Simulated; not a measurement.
**Relaxation of ScCuO2**

The start is ScCuO2, a database entry, slightly rescaled. Where does it settle when we relax cell and atoms, and what is it like there?

All numbers below are computed with an electronic-structure code (DFT, r2SCAN, no spin polarisation, plane waves, PAW).

## Step 1: The structure

It takes space group P6_3/mmc (No. 194, hexagonal). The conventional cell has a = 3.264 Å, b = 3.264 Å, c = 11.564 Å, α = 90.00°, β = 90.00°, γ = 120.00°. Around Cu (site symmetry -6m2) lie 2 O at 1.86 Å. Sc (site symmetry -3m) has 6 O at 2.15 Å as nearest neighbours. O (site symmetry 3m) is surrounded by 1 Cu at 1.86 Å and 3 Sc at 2.15 Å.

Its coordinates follow in the input file.

The first density is read from a saved solution for the starting cell.

## Step 2: Relaxing

File input.yaml:

```yaml
crystal:
  lattice:
    - [3.26404022, 0.0, 0.0]
    - [-1.63202011, 2.82674259, 0.0]
    - [0.0, 0.0, 11.56392392]
  atoms:
    - { symbol: Cu, position: [0.3333, 0.6667, 0.25] }
    - { symbol: Cu, position: [0.6666, 0.3333, 0.75] }
    - { symbol: Sc, position: [0.0, 0.0, 0.0] }
    - { symbol: Sc, position: [0.0, 0.0, 0.5] }
    - { symbol: O, position: [0.3333, 0.6667, 0.08955] }
    - { symbol: O, position: [0.6666, 0.3333, 0.58955] }
    - { symbol: O, position: [0.3333, 0.6667, 0.41045] }
    - { symbol: O, position: [0.6667, 0.3334, 0.91045] }
  symmetry: { tolerance: 0.0003 }
kpoints:
  mp_grid: { grid: [9, 9, 3], shift: [0, 0, 0] }
magnetization:
  spin_polarized: false
scf:
  occupations: { method: fermi_dirac }
  lower_state_search: "off"
hamiltonian:
  pseudopotentials: { kind: paw }
  xc: r2scan
basis:
  ecutwfc: 500
  fft_grid_basis: typed
relax:
  max_steps: 80
  cell: { p_target: 0.0 }
output:
  forces: true
  stress: true
  eigenvalues: true
  bader: true
  populations: true
  elf: true
  write_potential: true
  volumetric_format: npy
  dos:
    e_range: [-12, 8]
    de: 0.05
    projected: { site_lists: { Cu: [Cu], O: [O], Sc: [Sc] } }
  write_density: true
checkpoint:
  read: saved_state
```

Started as:

```sh
$ dft run input.yaml --threads 2 --pin off --max-ram 3584MiB --backend cpu --events-out ev --progress --plain --runs-dir out
```

Standard output, shortened:

```text
Warning: the atoms were moved onto the symmetric positions of the space group found under crystal.symmetry.tolerance 3.0e-4 (fractional; no operation is sought that the atoms, as they stand in a round, miss by more than twice it, and no atom is moved by as much as it), and the run uses [...]
Warning: RAYON_NUM_THREADS=2 ignored (pool sized by the plan → 2); use --threads N
[...]
Pseudopotentials: kind: paw
Pseudopotential: Cu, paw, valence charge 19, recommended cutoff 500 eV (meta_gga), Cu.paw
Pseudopotential: Sc, paw, valence charge 11, recommended cutoff 500 eV (meta_gga), Sc.paw
Pseudopotential: O, paw, valence charge 6, recommended cutoff 500 eV (meta_gga), O.paw
Functional definition: r2SCAN
[...]
Crystal: 8 atoms, lattice volume = 106.696 Å³
Basis set: ecut = 500 eV, 2701 PW (Γ), exchange–correlation on 96×96×360 points (64 copies of the dense FFT grid, shifted against one another)
Bands: 51, of which v1, the nominal top of the filled ones, is band 42 counted from 1 (41 counted from 0)
Symmetry: 24 space group operations
Space group: P63/mmc (ITA 194), of the structure as read, at distance tolerance 1.4e-3 Å
k-points: 24 of 243
[...]
SCF iter   1: F=-19828.246593 eV  HF=-19828.239019 eV  |F-HF|=7.57e-3  |Δ(HF+E_count)|=         —  Δρ=1.01e-3  dr2=4.64e-4  dr2_τ=2.67e-3  ethr=7.98e-7  ⟨swp⟩=3.1  Hψ=6733  notcnv=0
[...]
relax step   1: F+E_penalty+E_count = -19828.24717968 eV  Δ(F+E_penalty+E_count) = +0.000e0 eV  max|allowed force component| = 1.254e-2 eV/Å  Δτ_max = 0.0000 Å  P = -6.944 GPa  Ω = 106.696 Å³  (7 SCF iters, dr2 threshold 1.00e-7 eV, accepted)
[...]
relax step   2: F+E_penalty+E_count = -19828.35455575 eV  Δ(F+E_penalty+E_count) = -1.074e-1 eV  max|allowed force component| = 2.451e-1 eV/Å  Δτ_max = 0.0061 Å  P = -1.523 GPa  Ω = 102.555 Å³  energy of the carried Pulay correction = +2.776e-3 eV  (9 SCF iters, dr2 threshold 8.00e-7 eV, accepted)
[...]
SCF iter   7: F=-19828.366270 eV  HF=-19828.366270 eV  |F-HF|=2.32e-8  |Δ(HF+E_count)|=   3.57e-7  Δρ=1.01e-5  dr2=1.11e-7  dr2_τ=6.04e-9  ethr=9.52e-10  ⟨swp⟩=9.1  Hψ=8440  notcnv=0
[...]
```

## Step 3: The output, continued

Output, continued:

```text
  Residual-converged pass: ⟨swp⟩=1.0  Hψ=1320  notcnv=0  max |occ|·‖R‖ = 6.9e-9 eV (tolerance 1.0e-8 eV)  dr2=1.11e-7  dr2_τ=6.04e-9  dr2_onsite=5.09e-8  max |Δocc| = 4.4e-16
relax step   3: F+E_penalty+E_count = -19828.36627031 eV  Δ(F+E_penalty+E_count) = -1.171e-2 eV  max|allowed force component| = 7.719e-2 eV/Å  Δτ_max = 0.0048 Å  P = -0.027 GPa  Ω = 101.625 Å³  energy of the carried Pulay correction = +3.414e-3 eV  (7 SCF iters, dr2 threshold 8.00e-7 eV, accepted)
Crystal: 8 atoms, lattice volume = 101.685 Å³
iter 1 solved again at ethr=1.08e-7 eV; its pass at ethr=3.10e-3 eV (dr2=9.11e-5 eV) is discarded
SCF iter   1: F=-19828.366992 eV  HF=-19828.366574 eV  |F-HF|=4.18e-4  |Δ(HF+E_count)|=         —  Δρ=3.72e-4  dr2=9.81e-5  dr2_τ=7.56e-4  ethr=1.08e-7  ⟨swp⟩=3.2  Hψ=5715  notcnv=0
preconditioner: auto → Resta (q_TF=auto, 2.643 Å⁻¹)  ε∞=5.4  [insulator: Δε(μ)=2.629 eV  Ē_g=14.003 eV  σ=0.100 eV  W_gap=1.00  n_scr=38 (ndim 8)  ℏωp=29.5 eV  f_vac=0.017  D(μ)=0.00/eV (n_scr^D=0)  ε∞_Penn≈5.4]
SCF iter   2: F=-19828.367055 eV  HF=-19828.367060 eV  |F-HF|=5.82e-6  |Δ(HF+E_count)|=   4.87e-4  Δρ=2.17e-4  dr2=2.39e-5  dr2_τ=2.29e-6  ethr=1.08e-7  ⟨swp⟩=2.0  Hψ=2232  notcnv=0
SCF iter   3: F=-19828.367053 eV  HF=-19828.367062 eV  |F-HF|=8.35e-6  |Δ(HF+E_count)|=   1.19e-6  Δρ=9.10e-5  dr2=5.94e-6  dr2_τ=3.97e-7  ethr=2.85e-8  ⟨swp⟩=2.2  Hψ=1815  notcnv=0
SCF iter   4: F=-19828.367053 eV  HF=-19828.367062 eV  |F-HF|=9.06e-6  |Δ(HF+E_count)|=   3.59e-7  Δρ=1.14e-4  dr2=7.48e-6  dr2_τ=9.62e-8  ethr=7.07e-9  ⟨swp⟩=2.0  Hψ=2232  notcnv=0
SCF iter   5: F=-19828.367060 eV  HF=-19828.367060 eV  |F-HF|=6.57e-7  |Δ(HF+E_count)|=   1.52e-6  Δρ=3.15e-5  dr2=5.80e-7  dr2_τ=2.39e-8  ethr=9.52e-10  ⟨swp⟩=6.7  Hψ=7418  notcnv=0
SCF 4 converged in 5 iterations: F = -19828.367060 eV  dr2 = 5.80e-7
relax step   4: F+E_penalty+E_count = -19828.36705978 eV  Δ(F+E_penalty+E_count) = -7.895e-4 eV  max|allowed force component| = 2.528e-3 eV/Å  Δτ_max = 0.0009 Å  P = +0.020 GPa  Ω = 101.685 Å³  energy of the carried Pulay correction = +3.373e-3 eV  (5 SCF iters, dr2 threshold 8.00e-7 eV, accepted)
Crystal: 8 atoms, lattice volume = 101.683 Å³
iter 1 solved again at ethr=2.54e-9 eV; its pass at ethr=3.10e-3 eV (dr2=2.13e-6 eV) is discarded
SCF iter   1: F=-19828.367068 eV  HF=-19828.367061 eV  |F-HF|=6.38e-6  |Δ(HF+E_count)|=         —  Δρ=5.96e-5  dr2=1.68e-6  dr2_τ=3.86e-5  ethr=2.54e-9  ⟨swp⟩=3.2  Hψ=5395  notcnv=0
preconditioner: auto → Resta (q_TF=auto, 2.643 Å⁻¹)  ε∞=5.4  [insulator: Δε(μ)=2.630 eV  Ē_g=14.001 eV  σ=0.100 eV  W_gap=1.00  n_scr=38 (ndim 8)  ℏωp=29.5 eV  f_vac=0.017  D(μ)=0.00/eV (n_scr^D=0)  ε∞_Penn≈5.4]
SCF iter   2: F=-19828.367067 eV  HF=-19828.367070 eV  |F-HF|=2.41e-6  |Δ(HF+E_count)|=   8.64e-6  Δρ=6.76e-5  dr2=2.58e-6  dr2_τ=5.45e-8  ethr=2.01e-9  ⟨swp⟩=2.0  Hψ=2233  notcnv=0
SCF iter   3: F=-19828.367070 eV  HF=-19828.367070 eV  |F-HF|=2.51e-8  |Δ(HF+E_count)|=   3.76e-7  Δρ=2.51e-5  dr2=2.47e-7  dr2_τ=3.02e-8  ethr=2.01e-9  ⟨swp⟩=2.0  Hψ=1493  notcnv=0
SCF iter   4: F=-19828.367070 eV  HF=-19828.367070 eV  |F-HF|=7.36e-9  |Δ(HF+E_count)|=   7.82e-8  Δρ=5.80e-6  dr2=2.58e-8  dr2_τ=8.18e-9  ethr=2.94e-10  ⟨swp⟩=2.0  Hψ=1726  notcnv=0
SCF iter   5: F=-19828.367070 eV  HF=-19828.367070 eV  |F-HF|=1.37e-9  |Δ(HF+E_count)|=   7.22e-9  Δρ=4.42e-6  dr2=9.38e-9  dr2_τ=4.93e-10  ethr=1.74e-11  ⟨swp⟩=7.0  Hψ=6428  notcnv=0
SCF 5 converged in 5 iterations: F = -19828.367070 eV  dr2 = 9.38e-9
relax step   5: F+E_penalty+E_count = -19828.36706961 eV  Δ(F+E_penalty+E_count) = -9.832e-6 eV  max|allowed force component| = 2.790e-3 eV/Å  Δτ_max = 0.0004 Å  P = -0.001 GPa  Ω = 101.683 Å³  energy of the carried Pulay correction = +3.374e-3 eV  (5 SCF iters, dr2 threshold 1.46e-8 eV, accepted)
Initial wavefunctions: pseudopotential atomic-orbital guess (no wavefunctions were taken with the density)
iter 1 solved again at ethr=4.75e-8 eV; its pass at ethr=3.10e-3 eV (dr2=3.99e-5 eV) is discarded
SCF iter   1: F=-19828.363641 eV  HF=-19828.363636 eV  |F-HF|=5.39e-6  |Δ(HF+E_count)|=         —  Δρ=1.57e-4  dr2=3.32e-6  dr2_τ=1.34e-5  ethr=4.75e-8  ⟨swp⟩=3.0  Hψ=7369  notcnv=0
SCF iter   2: F=-19828.363641 eV  HF=-19828.363642 eV  |F-HF|=6.43e-7  |Δ(HF+E_count)|=   6.37e-6  Δρ=1.14e-4  dr2=4.53e-6  dr2_τ=8.96e-7  ethr=3.96e-9  ⟨swp⟩=2.9  Hψ=2192  notcnv=0
SCF iter   3: F=-19828.363640 eV  HF=-19828.363644 eV  |F-HF|=3.79e-6  |Δ(HF+E_count)|=   1.73e-6  Δρ=6.59e-5  dr2=2.19e-6  dr2_τ=1.30e-7  ethr=3.96e-9  ⟨swp⟩=2.0  Hψ=2232  notcnv=0
SCF iter   4: F=-19828.363643 eV  HF=-19828.363643 eV  |F-HF|=8.60e-9  |Δ(HF+E_count)|=   6.76e-7  Δρ=6.36e-6  dr2=2.62e-8  dr2_τ=5.47e-9  ethr=2.61e-9  ⟨swp⟩=2.0  Hψ=2184  notcnv=0
SCF iter   5: F=-19828.363643 eV  HF=-19828.363643 eV  |F-HF|=1.48e-9  |Δ(HF+E_count)|=   1.95e-8  Δρ=5.24e-6  dr2=1.26e-8  dr2_τ=1.42e-9  ethr=3.11e-11  ⟨swp⟩=2.0  Hψ=1844  notcnv=0
SCF iter   6: F=-19828.363643 eV  HF=-19828.363643 eV  |F-HF|=1.26e-9  |Δ(HF+E_count)|=   8.29e-9  Δρ=2.05e-6  dr2=1.99e-9  dr2_τ=2.77e-10  ethr=1.51e-11  ⟨swp⟩=2.0  Hψ=1752  notcnv=0
SCF iter   7: F=-19828.363643 eV  HF=-19828.363643 eV  |F-HF|=3.64e-12  |Δ(HF+E_count)|=  1.75e-10  Δρ=2.24e-7  dr2=2.61e-11  dr2_τ=4.31e-12  ethr=1.00e-12  ⟨swp⟩=4.9  Hψ=5763  notcnv=0
SCF 6 converged in 7 iterations: F = -19828.363643 eV  dr2 = 2.61e-11
relax step   6: F+E_penalty+E_count = -19828.36364298 eV  Δ(F+E_penalty+E_count) = +3.427e-3 eV  max|allowed force component| = 3.098e-3 eV/Å  Δτ_max = 0.0000 Å  P = +0.002 GPa  Ω = 101.683 Å³  stress off target by 6.99e-3 GPa  SCF on the basis re-selected at this cell (its energy is not comparable with the rows above)  (7 SCF iters)
basis re-selected at this cell: Δ(F+E_penalty+E_count) = +3.427e-3 eV, ΔP = +0.003 GPa vs the last step (what re-selecting the basis moved, of the pressure what is left beyond the Pulay correction that the steps carried, after the strain that the cell walked since its last selection, with what the two solves' SCF thresholds leave and, on support functions, any second-order correction that the steps lacked; it is no measure of the basis error at this ecutwfc). This SCF's stress stands 6.99e-3 GPa from its target on what of the cell is left free (relax.cell.stress_tol is 5.00e-2 GPa) and its largest allowed force component is 3.10e-3 eV/Å (relax.f_tol is 1.00e-2 eV/Å): within both
SCF converged after 7 iterations
Free energy (F): -19828.363643 eV
Harris-Foulkes:  -19828.363643 eV  (|F-HF|=3.64e-12)
Internal energy: -19828.363641 eV  (E = F + TS)
E sigma→0 (E₀):  -19828.363642 eV
Entropy (-TS):   -0.000002 eV (-0.000 meV/atom)
Fermi energy:    10.783691 eV
--- Per-component energies (eV) ---
  E_band       = -1346.186948
  E_kinetic    = 1832.748555
  E_local      = -13215.372513  (includes V_loc(G=0)·N_el)
  E_nonlocal   = 1145.837311
  E_hartree    = 5583.912735
  E_xc         = -663.816297
  E_vxc        = -957.850268  (∫ρ·V_xc dr)
  E_paw        = -5929.836157  (= ΣΔE_a)
  E_vpaw       = -1382.857436  (= ΣTr[D̂ρ^β])
  E_aug_tail   = 0.004168  (compensation charges beyond the density's cutoff)
  E_vtau       = 63.477580  (kinetic-family band-sum trace: ∫τ·v_τ [+ j·A + Jᵃ·Aᵃ] dr)
  E_ewald      = -8580.634481
  E_core_change = -1.206963  (= ΣΔE_core)
  E_smearing   = -0.000002  (= −TS)
  E_closure    = -0.000000  (closes the sum)
  Σ components = -19828.363643   (vs F -19828.363643, Δ=0.00e0)
--- Forces (eV/Å), atoms counted from 1 ---
  atom   1  Cu     0.00000000    -0.00000000    -0.00000000
  atom   2  Cu    -0.00000000     0.00000000     0.00000000
  atom   3  Sc     0.00000000    -0.00000000     0.00000000
  atom   4  Sc    -0.00000000    -0.00000000     0.00000000
  atom   5  O      0.00000000    -0.00000000    -0.00309839
  atom   6  O      0.00000000     0.00000000    -0.00309839
  atom   7  O      0.00000000    -0.00000000     0.00309839
  atom   8  O      0.00000000     0.00000000     0.00309839
  max |Σ_I F_I| component: 3.47e-18 eV/Å
--- Stress (GPa, compression-positive) ---
       -0.000180       0.000000       0.000000
        0.000000      -0.000180       0.000000
        0.000000       0.000000       0.006989
  P = ⅓ Tr σ = 0.0022 GPa (0.022 kbar)
--- Band table (eV; the first three rows and the last of 24) ---
  k-point 0: bands = ["-105.6261", "-105.6261", "-61.6366", "-61.6366", "-61.3880", "-61.3880", "-61.3880", "-61.3880", "-41.4229", "-41.4228", "-19.2512", "-19.2484", "-18.8594", "-18.8594", "-18.8594", "-18.8594", "-10.5073", "-10.3335", "-9.4367", "-9.2168", "2.5651", "3.8271", "4.2956", "4.6580", "4.6580", "4.9039", "4.9039", "6.0189", "6.2616", "6.2616", "6.5877", "6.6616", "7.0023", "7.0023", "8.0128", "8.0128", "8.0172", "8.0172", "8.3878", "8.3878", "9.0220", "9.0220", "12.2596", "13.0803", "13.0803", "13.0934", "13.0934", "13.5912", "13.7258", "13.9989", "15.8541"]
  k-point 1: bands = ["-105.6261", "-105.6261", "-61.6366", "-61.6366", "-61.3880", "-61.3880", "-61.3880", "-61.3880", "-41.4229", "-41.4228", "-19.2505", "-19.2491", "-18.8595", "-18.8595", "-18.8595", "-18.8595", "-10.4696", "-10.3838", "-9.3750", "-9.2661", "2.7485", "3.2589", "4.7089", "4.7089", "4.8293", "4.8293", "4.9641", "5.7017", "6.4315", "6.4315", "6.6103", "6.6454", "6.7891", "6.7891", "8.0139", "8.0139", "8.0161", "8.0161", "8.5839", "8.5839", "8.8908", "8.8908", "12.5741", "13.0841", "13.0841", "13.0906", "13.0906", "13.2768", "13.6859", "13.8890", "16.1308"]
  k-point 2: bands = ["-105.6261", "-105.6261", "-61.6365", "-61.6365", "-61.3885", "-61.3885", "-61.3882", "-61.3882", "-41.4157", "-41.4156", "-19.2300", "-19.2275", "-18.9406", "-18.9404", "-18.8719", "-18.8719", "-10.3866", "-10.2114", "-9.4876", "-9.2727", "2.6983", "3.9249", "3.9516", "4.4673", "4.7209", "4.9791", "5.3340", "5.9587", "6.1794", "6.2281", "6.2408", "6.8575", "6.8764", "7.1327", "7.9929", "7.9960", "8.0650", "8.0668", "8.4026", "8.4127", "8.9158", "8.9733", "12.4175", "12.8955", "13.0565", "13.2482", "13.2692", "13.6423", "13.6608", "13.9867", "15.7499"]
  k-point 23: bands = ["-105.6259", "-105.6259", "-61.6361", "-61.6361", "-61.3909", "-61.3909", "-61.3909", "-61.3909", "-41.3531", "-41.3531", "-19.2872", "-19.2872", "-19.2862", "-19.2862", "-19.0393", "-19.0393", "-9.6473", "-9.6473", "-9.4631", "-9.4631", "3.8151", "3.8151", "4.4838", "4.4838", "4.6438", "4.7420", "4.7420", "4.7730", "5.5480", "5.5480", "5.7139", "5.9591", "8.0696", "8.0939", "8.0939", "8.0948", "8.4755", "8.4755", "8.6338", "8.8237", "9.3999", "9.3999", "12.6712", "12.9426", "13.7644", "13.7644", "13.8296", "13.8296", "14.7365", "14.7365", "15.1293"]
--- Relaxed structure (5 steps of the walk, 5 accepted, 1 SCFs on fresh bases) ---
  F+E_penalty+E_count = -19828.36364298 eV   max|allowed force component| = 3.098e-3 eV/Å   (the final SCF, on the basis selected at the relaxed cell)
  cell:  # Å, volume = 101.6833 Å³
    - [3.2161317594598264, 0.0, 0.0]
    - [-1.6080658797299132, 2.785251805610154, 0.0]
    - [0.0, 0.0, 11.351446297118262]
  atoms:
    - { symbol: Cu, position: [0.3333333333333333, 0.6666666666666665, 0.25] }
    - { symbol: Cu, position: [0.6666666666666666, 0.3333333333333333, 0.7499999999999999] }
    - { symbol: Sc, position: [2.6020852139652103e-17, 5.204170427930421e-18, -3.51589838790692e-21] }
    - { symbol: Sc, position: [2.6020852139652103e-17, 5.204170427930421e-18, 0.5] }
    - { symbol: O, position: [0.3333333333333333, 0.6666666666666665, 0.0895565769638137] }
    - { symbol: O, position: [0.6666666666666666, 0.3333333333333333, 0.5895565769638137] }
    - { symbol: O, position: [0.3333333333333333, 0.6666666666666665, 0.41044342303618625] }
    - { symbol: O, position: [0.6666666666666666, 0.3333333333333333, 0.9104434230361863] }
--- Löwdin populations: 8 sites ---
  site symbol       q [e]
     0     Cu     18.3855
     1     Cu     18.3855
     2     Sc      9.7909
     3     Sc      9.7909
     4      O      6.8425
     5      O      6.8425
     6      O      6.8425
     7      O      6.8425
  spilling = 0.003299 (of n_electrons = 84.000000)
--- Bader charges: 8 sites ---
  site symbol  charge [e]  shift [e]
     0     Cu      0.5827     0.0055
     1     Cu      0.5827     0.0055
     2     Sc      2.0948     0.0008
     3     Sc      2.0947     0.0008
     4      O     -1.3387     0.0032
     5      O     -1.3387     0.0032
     6      O     -1.3387     0.0032
     7      O     -1.3387     0.0032
  estimated error of the sums over rays = 3.5e-4 e
```

Run time: 71 s. Hardware: 2 threads of Intel Xeon 6975P-C (Granite Rapids), shared host; peak memory 0.78 GiB.

Step by step:

```tsv
step	energy from step 1 (eV/cell)	largest force component (eV/Å)	pressure (GPa)	volume (Å³)
1	0.0000	0.0125	-6.94	106.70
2	-0.1074	0.2451	-1.52	102.55
3	-0.1191	0.0772	-0.03	101.62
4	-0.1199	0.0025	0.02	101.68
5	-0.1199	0.0028	0.00	101.68
6	-0.1165	0.0031	0.00	101.68
```

Step 1 is the start. Step 6 repeats the geometry before on a plane-wave basis chosen anew for that cell, so the energy can jump there without any move; the table keeps such jumps.

| input's cell | before | after | change |
| --- | --- | --- | --- |
| a (Å) | 3.264 | 3.216 | -1.5 % |
| b (Å) | 3.264 | 3.216 | -1.5 % |
| c (Å) | 11.564 | 11.351 | -1.8 % |
| volume (Å³/atom) | 13.34 | 12.71 | -4.7 % |

## Step 4: States by energy

Counts of states in windows (eV from the Fermi level; tetrahedra), total and projected:

```tsv
from	to	total	Cu d	O p	Sc d
-9.0	-8.0	0.04	0.00	0.02	0.00
-8.0	-7.0	3.75	0.43	2.58	0.40
-7.0	-6.0	5.46	0.46	4.09	0.57
-6.0	-5.0	8.52	0.92	6.42	0.89
-5.0	-4.0	6.22	0.78	4.99	0.21
-4.0	-3.0	2.88	2.22	0.26	0.04
-3.0	-2.0	13.45	11.73	1.17	0.25
-2.0	-1.0	3.69	2.65	0.62	0.08
-1.0	0.0	0.00	0.00	0.00	0.00
0.0	1.0	0.00	0.00	0.00	0.00
1.0	2.0	2.96	0.21	0.23	1.51
2.0	3.0	7.33	0.26	0.72	5.04
```

On the mesh the valence top lies at -1.38 eV and the conduction bottom at 1.25 eV on this scale.

## Step 5: Charges

By element, from the tables in the log (a charge is positive for electrons lost): Löwdin charges also hold the electrons that the projection spills.

```tsv
element	atoms	Bader charge (e)	Bader volume (Å³)	Löwdin charge (e)
Cu	2	+0.58	16.3	+0.61
Sc	2	+2.09	8.4	+1.21
O	4	-1.34	13.1	-0.84
```

Löwdin charges rest on a small set of atomic orbitals that misses 0.3 % of the electrons, so they need not add up to the cell's charge and can differ from Bader's even in sign.

## Step 6: Fields in real space

Maps in the plane spanned by a and b at height 0.750 along c (axes of the input's cell), one cell: a runs left to right (10 points from zero), b bottom to top (10 points), 120° apart. Inside the augmentation spheres the fields are the smooth ones.

Valence density. Ten steps from '0' (0.06 e/Å³) to '9' (50.20 e/Å³), finer at the low end (step k begins (100^(k/10) - 1)/99 of the way up):
```
0000000000
0000000000
0000000000
0000000222
1000013663
0000038973
0000269962
0000267620
0000233200
0000010000
```

ELF. Ten even steps from '0' (0.09) to '9' (0.86):
```
0000110000
1000000011
1000000111
1100011111
1100111331
1000116961
1001139931
1011136311
0011111111
0011111110
```

Atoms within 0.2 Å of the plane, in fractions of a and b: Cu at (0.67, 0.33).

Scans along the contacts give these minima of the density:

```tsv
contact	length (Å)	minimum at (fraction)	density (e/Å³)	ELF
Cu1–O5	1.821	deep in a PAW sphere	–	–
```

```
fraction  Cu1–O5
     0.2    20.1
     0.3    5.52
     0.4    1.54
     0.5   0.858
     0.6    1.27
     0.7    2.58
     0.8    4.82
```

(Smooth valence density in e/Å³ at fractions of each contact.)

## Step 7: Outcome

| quantity | value |
| --- | --- |
| moves | 4 |
| energy gained | 15.0 meV/atom |
| largest move | 0.00 Å |
| space group (0.01 Å), before / after | P6_3/mmc / P6_3/mmc |
| cell | a = 3.216 Å, b = 3.216 Å, c = 11.351 Å, α = 90.00°, β = 90.00°, γ = 120.00° |
| volume | 12.71 Å³/atom (-4.7 %) |
| pressure at the end | 0.00 GPa |
| gap (mesh) | 2.63 eV, indirect |
| least direct gap | 2.72 eV |
| Bader charges | Cu +0.58, Sc +2.09, O -1.34 e |

What this shows: The volume shrank by 4.7 %, and the atoms end where they began within the cell; the energy fell by 15.0 meV per atom. The run held to 24 symmetry operations, so a lower structure without them is not ruled out. The levels show a gap of 2.63 eV, with the least direct gap at 2.72 eV; within 0.7 eV of the edges the states project mainly on Cu d (72 %) and O p (17 %) below and Sc d (51 %) and Cu s (15 %) above. A semilocal functional usually gives too small a gap. Sc loses most charge (+2.09 e on average) and O gains most (-1.34 e).
